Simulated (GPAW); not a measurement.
The system is BaTiO3.

```
Ba Ti O
1.0
     3.99980    0.00000    0.00000
     0.00000    3.99980    0.00000
     0.00000    0.00000    4.01800
Ba Ti O
1 1 3
Direct
  0.00000 0.00000 0.00000
  0.50000 0.50000 0.49000
  0.00000 0.50000 0.51700
  0.50000 0.00000 0.51700
  0.50000 0.50000 0.01900
```

- Program: GPAW 26.7.0
- Task: relaxation of cell and atoms
- Functional: RPBE
- Dispersion: D4
- Potentials or basis: the program's PAW data sets (release 1.2.1) made for this functional
- Cutoff: 800 eV
- Basis: pw
- k mesh: 4 × 4 × 4
- Occupations: fermi-dirac, width 0.05 eV
- Spin: no spin polarisation

At the start: pressure 2.3 GPa; volume 12.86 Å³/atom.

Problem. How do energy, volume and symmetry change on relaxing?

Solution. Over 16 steps the energy falls by 8.1 meV/atom and the volume is 13.33 Å³/atom (+3.7 %); space group P4mm (No. 99, to 0.05 Å).

The path:
| step | energy change (eV) | largest force (eV/Å) | pressure (GPa) | volume (Å³) |
| --- | --- | --- | --- | --- |
| 1 | 0.0000 | 0.2854 | 2.34 | 64.28 |
| 2 | -0.0034 | 0.2483 | 2.16 | 64.38 |
| 3 | -0.0194 | 0.1742 | 0.80 | 65.44 |
| 4 | -0.0209 | 0.1064 | 0.66 | 65.46 |
| 5 | -0.0262 | 0.1005 | -0.35 | 65.85 |
| 6 | -0.0283 | 0.1456 | -0.88 | 66.16 |
| 7 | -0.0306 | 0.1416 | -1.26 | 66.48 |
| 8 | -0.0336 | 0.0930 | -1.36 | 66.77 |
| 9 | -0.0366 | 0.1225 | -1.05 | 66.90 |
| 10 | -0.0390 | 0.1209 | -0.39 | 66.74 |
| 11 | -0.0396 | 0.0581 | 0.04 | 66.54 |
| 12 | -0.0397 | 0.0461 | 0.13 | 66.48 |
| 13 | -0.0400 | 0.0419 | 0.13 | 66.48 |
| 14 | -0.0402 | 0.0329 | 0.04 | 66.54 |
| 15 | -0.0404 | 0.0249 | -0.05 | 66.61 |
| 16 | -0.0405 | 0.0165 | -0.08 | 66.64 |

Final structure:
```cif
data_structure
_symmetry_space_group_name_H-M 'P 1'
_symmetry_Int_Tables_number 1
_cell_length_a 3.9878
_cell_length_b 3.9878
_cell_length_c 4.1908
_cell_angle_alpha 90.000
_cell_angle_beta 90.000
_cell_angle_gamma 90.000
_cell_volume 66.64
loop_
_atom_site_label
_atom_site_type_symbol
_atom_site_fract_x
_atom_site_fract_y
_atom_site_fract_z
_atom_site_occupancy
Ba1 Ba 0.00000 0.00000 0.99036 1
Ti1 Ti 0.50000 0.50000 0.47365 1
O1 O 0.00000 0.50000 0.52016 1
O2 O 0.50000 0.00000 0.52016 1
O3 O 0.50000 0.50000 0.03901 1
```

Caveat: the k mesh is coarse; the real-space grid changes only in steps as the cell moves.

Time and hardware: the RPBE+D4 cell relaxation behind this (5 atoms in its input) took 11 min (wall time) on one thread of Arm Neoverse V1. The host was shared, so the time is rough.
